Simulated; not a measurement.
WO₃ — ¹⁷O NMR of the central transition

Cell: a Materials Project structure (computed, not necessarily an observed phase), atoms as given.

Space group P2_1/c (No. 14); a = 3.9435, b = 7.7811, c = 7.5394 Å, β = 90.10°.

| site | Wyckoff | site symmetry | x | y | z |
| --- | --- | --- | --- | --- | --- |
| W | 4e | 1 | 0.9460 | 0.2842 | 0.2548 |
| O5 | 4e | 1 | 0.9989 | 0.9866 | 0.7507 |
| O7 | 4e | 1 | 0.0012 | 0.7496 | 0.4984 |
| O8 | 4e | 1 | 0.5063 | 0.7301 | 0.7493 |

One atom of each set is listed.

All values are calculated (DFT, PBE, plane waves and PAW, with spin–orbit coupling, 420 eV cutoff, Γ-centred 6×3×3 k-points, Fermi–Dirac smearing 0.02 eV), not measured.

¹⁷O has I = 5/2 and Q = -25.58 mb (Pyykkö 2018); at 11.7 T its Larmor frequency is ν₀ = 67.6 MHz. Only the quadrupole interaction is simulated: positions count from each site's isotropic chemical shift, and J coupling is left out, as are shift anisotropy and dipolar coupling, which fast spinning averages.

Q: Give C_Q, η, the quadrupolar product P_Q = |C_Q|(1 + η²/3)^½, the second-order isotropic shift and the breadth of the pattern (fast magic-angle spinning) for each O site.

A: 

```
site                     first shell  C_Q (MHz)     η  P_Q (MHz)  δ_QIS (ppm)  breadth (kHz)
  O5  2 W at 1.80–2.12 Å, angle 179°      -2.20  0.42       2.27        -6.76           1.06
  O7  2 W at 1.89–1.94 Å, angle 168°      -3.76  0.04       3.76        -18.6           2.73
  O8  2 W at 1.79–2.16 Å, angle 173°      -1.78  0.34       1.82        -4.34          0.676
```

δ_QIS = −(ν_Q²/30ν₀²)[I(I+1) − 3/4](1 + η²/3) × 10⁶ ppm with ν_Q = 3|C_Q|/[2I(2I−1)]; it falls as 1/B₀² in ppm, and the breadth as 1/B₀ in kHz.

At O5, O7 and O8 V_zz points along the line of its two bonds (within 11°) in each case.

The largest force is 0.4 eV/Å, so the atoms aren't at the calculated equilibrium and relaxing them would move these values.

Cost: the run behind this (16 atoms in its input) took 4.5 min on one thread of Arm Neoverse V2. Command: `dft run input.yaml --threads 1 --pin off --max-ram 3072MiB --backend cpu --events-out ev --progress --plain --runs-dir out`. The host was shared, and the program was a development build.
